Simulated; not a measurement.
Na₂Te (Fm-3m), a film clamped to a substrate

Level of theory: DFT r2SCAN, scalar-relativistic, plane waves, PAW. The runs took a 500 eV cutoff, a Γ-centred 6×6×6 mesh and Gaussian smearing (0.05 eV). No spin polarisation. Energies are free energies at this smearing, counted from the undisturbed cell; pressure is positive in compression.

Zero of the scan (as given, not relaxed at this level; it stands at -0.3 GPa, and it needn't be the usual structure):

```
CELL_PARAMETERS angstrom
0.00000 3.65700 3.65700
3.65700 0.00000 3.65700
3.65700 3.65700 0.00000
ATOMIC_POSITIONS crystal
Na 0.25000 0.25000 0.25000
Na 0.75000 0.75000 0.75000
Te 0.00000 0.00000 0.00000
```

The cell (3 atoms, V0 = 97.81 Å³) is strained by p along both x and y and by q along z, fractional coordinates fixed. τp = (1/V0) ∂E/∂p = (σxx + σyy)(1 + p)(1 + q) and τq = (1/V0) ∂E/∂q = σzz(1 + p)², with tension positive.

| p | q | ΔE (meV/atom) | τp (GPa) | τq (GPa) |
| --- | --- | --- | --- | --- |
| 0.000 | 0.000 | 0.00 | 0.58 | 0.29 |
| -0.040 | 0.000 | 11.81 | -3.66 | -0.88 |
| 0.040 | 0.000 | 18.71 | 3.88 | 1.10 |
| 0.000 | -0.040 | 3.45 | -0.50 | -1.16 |
| 0.000 | 0.040 | 7.78 | 1.45 | 1.60 |

Get the second derivatives of the energy density.

Central differences give A = ∂τp/∂p = 94 GPa (C11 + C22 + 2 C12), C = ∂τq/∂q = 35 GPa (C33) and the cross term B = ∂τq/∂p = 24.7 GPa (C13 + C23); ∂τp/∂q = 24.4 GPa must equal B, and any difference shows higher-order terms. Steps this large leave an error of some per cent of A or C in all of these, which can swamp a small B. The ions are clamped. In a cubic crystal C11 = C = 35, C12 = B/2 = 12.4 GPa and A should be 2(C11 + C12) = 94 GPa; the bulk modulus is (C11 + 2 C12)/3 = 19.8 GPa.

A film of this crystal grows with z along the normal on a substrate that imposes p. How does its thickness respond, and what does the misfit cost?

Count p and q from the stress-free cell. A free surface needs τq = 0, so q = −(B/C) p = -0.72 p. The energy density left is (A − B²/C) p²/2 = M p², with the biaxial modulus M = 38 GPa; a misfit of 1 % costs 0.78 meV/atom, against 0.96 meV/atom if the thickness were held.

At p = 0.080 the energies along q are 53.5 (q = -0.080), 52.5 (q = -0.040), 61.1 (q = 0.000), 78.4 (q = 0.040), 103.4 (q = 0.080) meV/atom.

Does the linear rule hold at this misfit?

A parabola through the lowest point and its neighbours has its minimum at q = -0.056, 51.7 meV/atom. With the stress left in the starting cell, τp0 and τq0, linear elasticity gives q = −(τq0 + Bp)/C = -0.066 and E = V0(τp0 p + τq0 q + Ap²/2 + Bpq + Cq²/2)/N = 55.7 meV/atom. The two agree within a tenth in energy.

Run times: 23 of the runs behind this (r2SCAN single point; inputs of 3 atoms) needed 4.2 to 9.9 s of wall time each (median 7.1 s), on one thread of Arm Neoverse V2. Launch command: `dft run input.yaml --threads 1 --pin off --max-ram 2560MiB --backend cpu --events-out ev --progress --plain --runs-dir out`. The hosts were shared, and the program was a development build.
